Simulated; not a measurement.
# SbPt: further runs on the relaxed cell

The task here is to estimate one member of a computed series from the others.

Method: DFT PBE, scalar-relativistic, plane waves, PAW.

2 further runs of the same task are left out: 2 set aside as unsound or not needed.

## The system as given

It takes space group P6_3/mmc (No. 194, hexagonal). The conventional cell has a = 4.227 Å, b = 4.227 Å, c = 5.547 Å, α = 90.00°, β = 90.00°, γ = 120.00°. Around Sb (site symmetry -6m2) lie 6 Pt at 2.81 Å. Pt (site symmetry -3m) has 2 Pt at 2.77 Å and 6 Sb at 2.81 Å as nearest neighbours.

Structure file:

```cif
data_structure
_symmetry_space_group_name_H-M 'P 1'
_symmetry_Int_Tables_number 1
_cell_length_a 4.2275
_cell_length_b 4.2275
_cell_length_c 5.5473
_cell_angle_alpha 90.000
_cell_angle_beta 90.000
_cell_angle_gamma 120.000
_cell_volume 85.86
loop_
_atom_site_label
_atom_site_type_symbol
_atom_site_fract_x
_atom_site_fract_y
_atom_site_fract_z
_atom_site_occupancy
Sb1 Sb 0.33333 0.66667 0.25000 1
Sb2 Sb 0.66667 0.33333 0.75000 1
Pt1 Pt 0.00000 0.00000 0.00000 1
Pt2 Pt 0.00000 0.00000 0.50000 1
```

It is the result of an earlier relaxation at this level (volume 21.46 Å³/atom; gap on the mesh: none (metal)).

Set-up of the first run:

input.yaml

```yaml
crystal:
  lattice:
    - [4.2274969021, 0.0, 0.0]
    - [-2.113748451, 3.6611197116, 0.0]
    - [0.0, 0.0, 5.5473140235]
  atoms:
    - { symbol: Sb, position: [0.3333333333, 0.6666666667, 0.25] }
    - { symbol: Sb, position: [0.6666666667, 0.3333333333, 0.75] }
    - { symbol: Pt, position: [0.0, 0.0, 0.0] }
    - { symbol: Pt, position: [0.0, 0.0, 0.5] }
basis:
  ecutwfc: 420
kpoints:
  mp_grid: { grid: [12, 12, 8] }
  band_path:
    path:
      - [[0.0, 0.0, 0.0], [0.5, 0.0, 0.0], [0.33333333, 0.33333333, 0.0], [0.0, 0.0, 0.0], [0.0, 0.0, 0.5], [0.5, 0.0, 0.5], [0.33333333, 0.33333333, 0.5], [0.0, 0.0, 0.5]]
      - [[0.5, 0.0, 0.5], [0.5, 0.0, 0.0]]
      - [[0.33333333, 0.33333333, 0.5], [0.33333333, 0.33333333, 0.0]]
    npoints: 14
hamiltonian:
  xc: pbe
scf:
  occupations: { method: gaussian, width: 0.1 }
  n_extra_bands: 10
output:
  forces: true
  stress: true
  eigenvalues: true
  populations: true
  dos: { projected: true, de: 0.02, nscf_kmesh: { grid: [18, 18, 12] } }
  bader: true
  write_density: true
  write_potential: true
  elf: true
  volumetric_format: npy
```

Launch:

```console
$ dft run input.yaml --threads 1 --pin off --max-ram 2560MiB --backend cpu --events-out ev --progress --plain --runs-dir out
```

Among the steps run: Electronic structure at the relaxed geometry; The cell as listed, for comparison; Volume × 0.97; Point at V/V0 = 1.03; Volume × 0.94; Point at V/V0 = 1.06; The cell scaled to 0.91 of its volume; Point at V/V0 = 1.10; Volume × 0.88.

One table of the session follows, with a row left open; its other results are not shown here.

It belongs to the step «Equation of state». 

| volume (Å³/atom) | energy above the lowest point (meV/atom) | pressure (GPa) |
| --- | --- | --- |
| 18.889 | 153.6 | 21.77 |
| 19.533 | 80.8 | 14.75 |
| 20.177 | 33.6 | 8.92 |
| 20.821 | ? | ? |
| 21.464 | 0.0 | 0.04 |
| 22.108 | 6.9 | -3.31 |
| 22.752 | 26.0 | -6.09 |
| 23.611 | 66.9 | -9.09 |

Estimate the missing values for volume (Å³/atom) = 20.821.

Worked estimate for «energy above the lowest point (meV/atom)». A straight line through the neighbours (20.177, 33.6) and (21.464, 0.0) gives 33.6 + (0.0 − 33.6) × (20.821 − 20.177) / (21.464 − 20.177) = 16.8; a parabola fitted to 4 rows on both sides gives 7.8.

**Answer.** energy above the lowest point (meV/atom): 7.9; pressure (GPa): 4.07. In «energy above the lowest point (meV/atom)» the line misses by +8.9 and the parabola by -0.1.

Wall times with 4 atoms in the input, where recorded: PBE fixed-volume relaxation (7 runs), 30 to 49 s each; PBE single point (2 runs), 13 to 77 s each; PBE cell relaxation, 81 s. They ran on one thread of Intel Xeon Platinum 8559C (Emerald Rapids). The times give a sense of scale, and aren't a controlled comparison. The hosts were shared, and the program was a development build.
